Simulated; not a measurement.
Cell and atoms are relaxed with the symmetry kept. Start:

```yaml
crystal:
  lattice:
    - [3.69740, 0.00000, 0.00000]
    - [0.00000, 3.69740, 0.00000]
    - [0.00000, 0.00000, 9.50800]
  atoms:
    - { symbol: Zr, position: [0.50000, 0.00000, 0.72380] }
    - { symbol: Zr, position: [0.00000, 0.50000, 0.27620] }
    - { symbol: Si, position: [0.00000, 0.00000, 0.50000] }
    - { symbol: Si, position: [0.50000, 0.50000, 0.50000] }
    - { symbol: Te, position: [0.50000, 0.00000, 0.13990] }
    - { symbol: Te, position: [0.00000, 0.50000, 0.86010] }
```

These are results of an electronic-structure code, DFT PBE+D3(BJ), scalar-relativistic, plane waves, PAW, not measurements.

Settings: cutoff 420 eV, Γ-centred mesh 10×10×4 on the computed 6-atom cell, Gaussian smearing of 0.10 eV; no spin polarisation.

**Question.** What does it relax to?

**Answer.** The volume decreases by 0.93 Å³/atom to 20.74 Å³/atom, and the energy falls by 7.3 meV/atom. Final structure:
```
Zr Si Te
1.0
     3.68901    0.00000    0.00000
     0.00000    3.68901    0.00000
     0.00000    0.00000    9.14203
Zr Si Te
2 2 2
Cartesian
  1.8445 0.0000 6.6756
  0.0000 1.8445 2.4664
  0.0000 0.0000 4.5710
  1.8445 1.8445 4.5710
  1.8445 0.0000 1.2121
  0.0000 1.8445 7.9300
```

Course of the relaxation (steps run on the plane waves of an earlier cell, and the basis is chosen afresh near the end, so energy and pressure can step there; trial steps that raised the energy were taken back; energies are free energies):

```csv
step,E − E_final (meV/atom),largest force component (eV/Å),P (GPa),V (Å³/atom)
1,7.3,0.123,-2.37,21.66
2,10.8,0.497,2.68,20.14
3,2.7,0.307,0.49,20.93
4,0.1,0.030,0.13,20.75
5,0.0,0.054,0.09,20.76
6,-0.1,0.031,0.07,20.74
7,-0.1,0.000,0.00,20.74
8,0.0,0.000,0.00,20.74
```

Cost: 1 run of about 1.7 core-minutes, on Intel Xeon 6975P-C (Granite Rapids) (shared hosts).